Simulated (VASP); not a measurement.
Write the native input for VASP 6.6.1 that does the following.

```yaml
Task: single point
Functional: PBEsol
Potentials_or_basis: VASP PAW PBE potentials, release 64 (Se, Ga)
Cutoff: 500 eV
k_mesh: 8 × 8 × 8
Occupations: gaussian, width 0.1 eV
Spin: no spin polarisation
Further_INCAR_settings: ALGO = Normal; EDIFF = 1e-06
```

The structure of GaSe lies in POSCAR:

```
GaSe
1.0
    1.8870902652      1.0895120726      8.7046986292
   -1.8870902652      1.0895120726      8.7046986292
    0.0000000000     -2.1790241452      8.7046986292
Se Ga
2 2
Direct
    0.5759746700      0.5759746700      0.5759746700
    0.7576723700      0.7576723700      0.7576723700
    0.9535395200      0.9535395200      0.9535395200
    0.0468134400      0.0468134400      0.0468134400
```

Measurements of this composition are mostly on another form, of space group No. 187.

One way to write it, as run:

INCAR

```
PREC     = Accurate       # precision mode
ENCUT    = 500            # plane-wave cutoff, eV
EDIFF    = 1E-6           # SCF threshold, eV
ISMEAR   = 0              # smearing method
SIGMA    = 0.1            # smearing width, eV
LREAL    = False          # projectors in reciprocal space
LASPH    = True           # aspherical terms in the spheres
NELM     = 80             # most SCF steps
ALGO     = Normal         # electronic algorithm
ISIF     = 2              # what is computed and relaxed
LWAVE    = False          # write WAVECAR
LCHARG   = False          # write CHGCAR
GGA      = PS             # functional
```

KPOINTS

```
Automatic mesh
0
Gamma
  8 8 8
```

Potentials or basis: VASP PAW PBE potentials, release 64 (Se, Ga).

Launch:

```console
$ cat potpaw_PBE.64/Se/POTCAR potpaw_PBE.64/Ga/POTCAR > POTCAR
$ mpirun -np 1 vasp_std > vasp.out
```

Results of the run:

- Pressure: 0.0 GPa
- Largest force: 0.163 eV/Å
- Band gap on the k mesh: 1.27 eV, direct

Caveat: the PAW data sets were made with another functional, which shifts forces and pressure a little.

Wall time 7.3 min on 1 thread of Intel(R) Xeon(R) Platinum 8559C (Emerald Rapids) (shared host), peak memory 0.7 GiB.
